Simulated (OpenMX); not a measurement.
# TiTe2 (P-3m1) in OpenMX: settings compared

Aim: see how the results for TiTe2 move with the level of theory and the settings. Levels: PBE, PBE+D3, PBE+D3(BJ), PBE+D4. Tasks: single point.

Program: OpenMX 3.8.5. These are calculated values, not measurements. Logs are shortened: lines on timing, memory, paths and dates and some standing lists are left out, and cuts for length are marked.

## (1) The structure

The structure is trigonal, space group P-3m1 (No. 164). The conventional cell has a = 3.777 Å, b = 3.777 Å, c = 6.498 Å, α = 90.00°, β = 90.00°, γ = 120.00°. Around Te (site symmetry 3m) lie 3 Ti at 2.77 Å. Ti (site symmetry -3m) is surrounded by 6 Te at 2.77 Å.

## (2) Single point, PBE

The input, run.py:

```python
from ase import Atoms
from ase.calculators.openmx import OpenMX

atoms = Atoms(['Te', 'Te', 'Ti'],
              cell=[[3.777, 0.0, 0.0], [-1.8885, 3.2709779501, 0.0], [0.0, 0.0, 6.498]],
              scaled_positions=[[0.3333333333, 0.6666666667, 0.7372], [0.6666666667, 0.3333333333, 0.2628], [0.0, 0.0, 0.0]],
              pbc=True)

def calculator():
    omx = OpenMX(
        label='TiTe2',
        command='openmx',
        nohup=True,
        xc='GGA-PBE',
        kpts=(7, 7, 3),
        system_currentdirectory='./',
        data_path='./DFT_DATA13',
        level_of_fileout=1,
        definition_of_atomic_species=[['Te', 'Te7.0-s3p2d2f1', 'Te_PBE13'], ['Ti', 'Ti7.0-s3p2d2', 'Ti_PBE13']],
        atoms_speciesandcoordinates_unit='Ang',
        atoms_speciesandcoordinates=[['1', 'Te', '0', '0', '0', 8.0, 8.0], ['2', 'Te', '0', '0', '0', 8.0, 8.0], ['3', 'Ti', '0', '0', '0', 6.0, 6.0]],
        scf_spinpolarization='off',
        scf_electronictemperature=580.226,
        scf_energycutoff=500.0,
        scf_maxiter=100,
        scf_eigenvaluesolver='band',
        scf_mixing_type='rmm-diisk',
        scf_init_mixing_weight=0.05,
        scf_min_mixing_weight=0.001,
        scf_max_mixing_weight=0.3,
        scf_mixing_history=25,
        scf_mixing_startpulay=8,
        scf_criterion=1e-08,
    )
    return omx

atoms.calc = calculator()
print('stress_eV_A3', atoms.get_stress().round(8).tolist())
print('forces_eV_A', atoms.get_forces().round(6).tolist())
print('energy_eV', round(atoms.get_potential_energy(), 6))
```

Potentials or basis: OpenMX 2013 PBE set, Te7.0-s3p2d2f1, Ti7.0-s3p2d2, grid cutoff 500 Ry.

Run with:

```
> python run.py > run.log
```

Log:

```text
Required cutoff energy (Ryd) for 3D-grids = 500.0000
      Used cutoff energy (Ryd) for 3D-grids = 523.0845, 523.0845, 530.1853
  Num. of grids of a-, b-, and c-axes = 45, 45, 90

  Num.Grid1.    45
  Num.Grid2.    45
  Num.Grid3.    90

  Cell_Volume =    541.752364736569 (Bohr^3)
  GridVol     =      0.002972578133 (Bohr^3)
  Cell vectors (bohr) of the grid cell (gtv)
    gtv_a =  0.158611001308,  0.000000000000,  0.000000000000
    gtv_b = -0.079305500654,  0.137361156453,  0.000000000000
    gtv_c =  0.000000000000,  0.000000000000,  0.136438216375
    |gtv_a| =  0.158611001308
    |gtv_b| =  0.158611001308
    |gtv_c| =  0.136438216375

***********************************************************

***********************************************************
                  SCF history at MD= 1
***********************************************************

   SCF=   1  NormRD=  1.000000000000  Uele= -48.629618831299
   SCF=   2  NormRD=  0.943021225274  Uele= -48.676889243802
   SCF=   3  NormRD=  0.642058199167  Uele= -48.887339012224
   SCF=   4  NormRD=  0.478880080920  Uele= -48.930420712601
   SCF=   5  NormRD=  0.353838951692  Uele= -49.030118863671
   SCF=   6  NormRD=  0.273793783319  Uele= -49.024113218476
   SCF=   7  NormRD=  0.221185463773  Uele= -49.079830355614
   SCF=   8  NormRD=  0.178925160934  Uele= -49.059198595765
   SCF=   9  NormRD=  0.086674992938  Uele= -49.091612290472
   SCF=  10  NormRD=  0.024242689906  Uele= -49.093892669718
   SCF=  11  NormRD=  0.004228601605  Uele= -49.089656092026
   SCF=  12  NormRD=  0.000299282108  Uele= -49.089811833092
   SCF=  13  NormRD=  0.000061928132  Uele= -49.089784530809
   SCF=  14  NormRD=  0.000007270467  Uele= -49.089791585716
   SCF=  15  NormRD=  0.000000384260  Uele= -49.089791844979
   SCF=  16  NormRD=  0.000000035511  Uele= -49.089791583883
   SCF=  17  NormRD=  0.000000004731  Uele= -49.089791615134
   SCF=  18  NormRD=  0.000000001144  Uele= -49.089791615134

***********************************************************
        Total energy (Hartree) at MD = 1
***********************************************************

  Uele.        -49.089791615134

  Ukin.        150.196779551507
  UH0.       -2059.919823576204
  UH1.           0.006968332637
  Una.        -133.530734955140
  Unl.         -26.335667734230
  Uxc0.        -20.777681588866
  Uxc1.        -20.777681588866
  Ucore.      1854.029771827316
  Uhub.          0.000000000000
  Ucs.           0.000000000000
  Uzs.           0.000000000000
  Uzo.           0.000000000000
  Uef.           0.000000000000
  UvdW           0.000000000000
  Utot.       -257.108069731846

  Note:
[... 19 lines left out ...]
  (see also PRB 72, 045121(2005) for the energy contributions)

  Chemical potential (Hartree)      -0.180579532581

***********************************************************
           Eigenvalues (Hartree) of SCF KS-eq.
***********************************************************

   Chemical Potential (Hatree) =  -0.18057953258118
   Number of States            =  44.00000000000008
   Eigenvalues
              Up-spin           Down-spin

   kloop=0
   k1=  -0.42857 k2=  -0.42857 k3=  -0.33333

    1   -2.29522340843326  -2.29522340843326
    2   -1.51999377142587  -1.51999377142587
    3   -1.51953015206386  -1.51953015206386
    4   -1.51928312846917  -1.51928312846917
    5   -1.51903661771231  -1.51903661771231
    6   -1.51901687503971  -1.51901687503971
[... 55 lines left out ...]
   28    0.00714438737990   0.00714438737990
   29    0.06851430397466   0.06851430397466
   [... 42 higher levels ...]

   [... 71 further k-points ...]

   kloop=73
   k1=   0.00000 k2=  -0.00000 k3=   0.00000

    1   -2.29536372157161  -2.29536372157161
    2   -1.51970564186954  -1.51970564186954
    3   -1.51961227769884  -1.51961227769884
    4   -1.51918803446378  -1.51918803446378
    5   -1.51909791749507  -1.51909791749507
    6   -1.51885789426088  -1.51885789426088
[... 21 lines left out ...]
   28    0.01501518957009   0.01501518957009
   29    0.08614538302345   0.08614538302345
   [... 42 higher levels ...]

***********************************************************
                   Mulliken populations
***********************************************************

  Total spin moment (muB)   0.000000000

                    Up spin      Down spin     Sum           Diff
      1   Te      8.156260670  8.156260670  16.312521340   0.000000000
      2   Te      8.156260670  8.156260670  16.312521340   0.000000000
      3   Ti      5.687478660  5.687478660  11.374957319   0.000000000

 Sum of MulP: up   =    22.00000 down          =    22.00000
              total=    44.00000 ideal(neutral)=    44.00000

  Decomposed Mulliken populations

    1   Te          Up spin      Down spin     Sum           Diff
            multiple
  s           0    0.942968746  0.942968746   1.885937492   0.000000000
   sum over m      0.942968746  0.942968746   1.885937492   0.000000000
  s           1   -0.001000181 -0.001000181  -0.002000362   0.000000000
   sum over m     -0.001000181 -0.001000181  -0.002000362   0.000000000
  s           2   -0.002979935 -0.002979935  -0.005959871   0.000000000
   sum over m     -0.002979935 -0.002979935  -0.005959871   0.000000000
   sum over m+mul  0.938988630  0.938988630   1.877977260   0.000000000
  px          0    0.676409934  0.676409934   1.352819869   0.000000000
  py          0    0.676940144  0.676940144   1.353880288   0.000000000
  pz          0    0.708263119  0.708263119   1.416526237   0.000000000
   sum over m      2.061613197  2.061613197   4.123226394   0.000000000
  px          1   -0.001496713 -0.001496713  -0.002993425   0.000000000
  py          1   -0.001497175 -0.001497175  -0.002994349   0.000000000
  pz          1   -0.002151775 -0.002151775  -0.004303550   0.000000000
   sum over m     -0.005145662 -0.005145662  -0.010291324   0.000000000
   sum over m+mul  2.056467535  2.056467535   4.112935069   0.000000000
  d3z^2-r^2   0    1.000141042  1.000141042   2.000282084   0.000000000
  dx^2-y^2    0    1.000168065  1.000168065   2.000336131   0.000000000
  dxy         0    1.000192284  1.000192284   2.000384567   0.000000000
  dxz         0    1.000104005  1.000104005   2.000208010   0.000000000
  dyz         0    1.000102423  1.000102423   2.000204846   0.000000000
   sum over m      5.000707819  5.000707819  10.001415638   0.000000000
  d3z^2-r^2   1    0.036682926  0.036682926   0.073365851   0.000000000
  dx^2-y^2    1    0.032281023  0.032281023   0.064562045   0.000000000
  dxy         1    0.032241625  0.032241625   0.064483250   0.000000000
  dxz         1    0.027078756  0.027078756   0.054157511   0.000000000
  dyz         1    0.027084269  0.027084269   0.054168538   0.000000000
   sum over m      0.155368598  0.155368598   0.310737196   0.000000000
   sum over m+mul  5.156076417  5.156076417  10.312152834   0.000000000
  f5z^2-3r^2  0    0.001438326  0.001438326   0.002876652   0.000000000
  f5xz^2-xr^2 0    0.001660689  0.001660689   0.003321379   0.000000000
  f5yz^2-yr^2 0    0.001645485  0.001645485   0.003290970   0.000000000
  fzx^2-zy^2  0   -0.000136249 -0.000136249  -0.000272499   0.000000000
  fxyz        0   -0.000131597 -0.000131597  -0.000263194   0.000000000
  fx^3-3*xy^2 0    0.001999297  0.001999297   0.003998595   0.000000000
  f3yx^2-y^3  0   -0.001747862 -0.001747862  -0.003495725   0.000000000
   sum over m      0.004728089  0.004728089   0.009456177   0.000000000
   sum over m+mul  0.004728089  0.004728089   0.009456177   0.000000000

    2   Te          Up spin      Down spin     Sum           Diff
            multiple
  s           0    0.942968746  0.942968746   1.885937492   0.000000000
   sum over m      0.942968746  0.942968746   1.885937492   0.000000000
  s           1   -0.001000181 -0.001000181  -0.002000362   0.000000000
   sum over m     -0.001000181 -0.001000181  -0.002000362   0.000000000
  s           2   -0.002979935 -0.002979935  -0.005959871   0.000000000
   sum over m     -0.002979935 -0.002979935  -0.005959871   0.000000000
   sum over m+mul  0.938988630  0.938988630   1.877977260   0.000000000
  px          0    0.676409934  0.676409934   1.352819869   0.000000000
  py          0    0.676940144  0.676940144   1.353880288   0.000000000
  pz          0    0.708263119  0.708263119   1.416526237   0.000000000
   sum over m      2.061613197  2.061613197   4.123226394   0.000000000
  px          1   -0.001496713 -0.001496713  -0.002993425   0.000000000
  py          1   -0.001497175 -0.001497175  -0.002994349   0.000000000
  pz          1   -0.002151775 -0.002151775  -0.004303550   0.000000000
   sum over m     -0.005145662 -0.005145662  -0.010291324   0.000000000
   sum over m+mul  2.056467535  2.056467535   4.112935069   0.000000000
  d3z^2-r^2   0    1.000141042  1.000141042   2.000282084   0.000000000
  dx^2-y^2    0    1.000168065  1.000168065   2.000336131   0.000000000
  dxy         0    1.000192284  1.000192284   2.000384567   0.000000000
  dxz         0    1.000104005  1.000104005   2.000208010   0.000000000
  dyz         0    1.000102423  1.000102423   2.000204846   0.000000000
   sum over m      5.000707819  5.000707819  10.001415638   0.000000000
  d3z^2-r^2   1    0.036682926  0.036682926   0.073365851   0.000000000
  dx^2-y^2    1    0.032281023  0.032281023   0.064562045   0.000000000
  dxy         1    0.032241625  0.032241625   0.064483250   0.000000000
  dxz         1    0.027078756  0.027078756   0.054157511   0.000000000
  dyz         1    0.027084269  0.027084269   0.054168538   0.000000000
   sum over m      0.155368598  0.155368598   0.310737196   0.000000000
   sum over m+mul  5.156076417  5.156076417  10.312152834   0.000000000
  f5z^2-3r^2  0    0.001438326  0.001438326   0.002876652   0.000000000
  f5xz^2-xr^2 0    0.001660689  0.001660689   0.003321379   0.000000000
  f5yz^2-yr^2 0    0.001645485  0.001645485   0.003290970   0.000000000
  fzx^2-zy^2  0   -0.000136249 -0.000136249  -0.000272499   0.000000000
  fxyz        0   -0.000131597 -0.000131597  -0.000263194   0.000000000
  fx^3-3*xy^2 0    0.001999297  0.001999297   0.003998595   0.000000000
  f3yx^2-y^3  0   -0.001747862 -0.001747862  -0.003495725   0.000000000
   sum over m      0.004728089  0.004728089   0.009456177   0.000000000
   sum over m+mul  0.004728089  0.004728089   0.009456177   0.000000000

    3   Ti          Up spin      Down spin     Sum           Diff
            multiple
  s           0    0.994787304  0.994787304   1.989574609   0.000000000
   sum over m      0.994787304  0.994787304   1.989574609   0.000000000
  s           1    0.186401149  0.186401149   0.372802298   0.000000000
   sum over m      0.186401149  0.186401149   0.372802298   0.000000000
  s           2    0.004167589  0.004167589   0.008335177   0.000000000
   sum over m      0.004167589  0.004167589   0.008335177   0.000000000
   sum over m+mul  1.185356042  1.185356042   2.370712084   0.000000000
  px          0    0.987029195  0.987029195   1.974058389   0.000000000
  py          0    0.987050077  0.987050077   1.974100155   0.000000000
  pz          0    0.990253272  0.990253272   1.980506544   0.000000000
   sum over m      2.964332544  2.964332544   5.928665088   0.000000000
  px          1    0.052916730  0.052916730   0.105833461   0.000000000
[... 4 lines left out ...]
  d3z^2-r^2   0    0.187750469  0.187750469   0.375500938   0.000000000
  dx^2-y^2    0    0.254058989  0.254058989   0.508117978   0.000000000
  dxy         0    0.255073341  0.255073341   0.510146682   0.000000000
  dxz         0    0.360065288  0.360065288   0.720130576   0.000000000
  dyz         0    0.359972217  0.359972217   0.719944433   0.000000000
   sum over m      1.416920303  1.416920303   2.833840607   0.000000000
  d3z^2-r^2   1   -0.011541075 -0.011541075  -0.023082150   0.000000000
  dx^2-y^2    1   -0.009437382 -0.009437382  -0.018874765   0.000000000
  dxy         1   -0.009414948 -0.009414948  -0.018829897   0.000000000
  dxz         1   -0.007334883 -0.007334883  -0.014669767   0.000000000
  dyz         1   -0.007312648 -0.007312648  -0.014625296   0.000000000
   sum over m     -0.045040937 -0.045040937  -0.090081874   0.000000000
   sum over m+mul  1.371879366  1.371879366   2.743758733   0.000000000

***********************************************************
       xyz-coordinates (Ang) and forces (Hartree/Bohr)
***********************************************************

<coordinates.forces
  3
    1    Te    -0.00000   2.18065   4.79033   0.000066605707  0.000072421689 -0.001571904485
    2    Te     1.88850   1.09033   1.70767  -0.000066605730 -0.000072421689  0.001571904485
    3    Ti     0.00000   0.00000   0.00000   0.000000000023 -0.000000000000  0.000000000001
coordinates.forces>

***********************************************************
       Fractional coordinates of the final structure
***********************************************************

     1     Te     0.33333333330000   0.66666666670000   0.73720000000000
     2     Te     0.66666666670000   0.33333333330000   0.26280000000000
     3     Ti     0.00000000000000   0.00000000000000   0.00000000000000
```

It took 2 min on 1 thread of Arm Neoverse V2, shared host; peak memory 1.3 GiB.

What came out:

| Property | Result |
| --- | --- |
| Free energy | -6996.2780 eV |
| Pressure | 1.4 GPa |
| Largest force | 0.081 eV/Å |
| Band gap on the k mesh | none (metal or under the smearing width) |
| Mulliken charges | Te -0.31; Ti +0.63 e |

Forces on the atoms (eV/Å):
```
Te   0.003  0.004 -0.081
Te  -0.003 -0.004  0.081
Ti   0.000  0.000  0.000
```

Caveat: Mulliken charges move with the basis; this functional lacks dispersion, which binds the layers, so the pressure and a relaxed spacing across them are unreliable; the basis of atomic orbitals isn't converged, which shifts pressures, moduli and gaps.

[end of part 1 of 3]
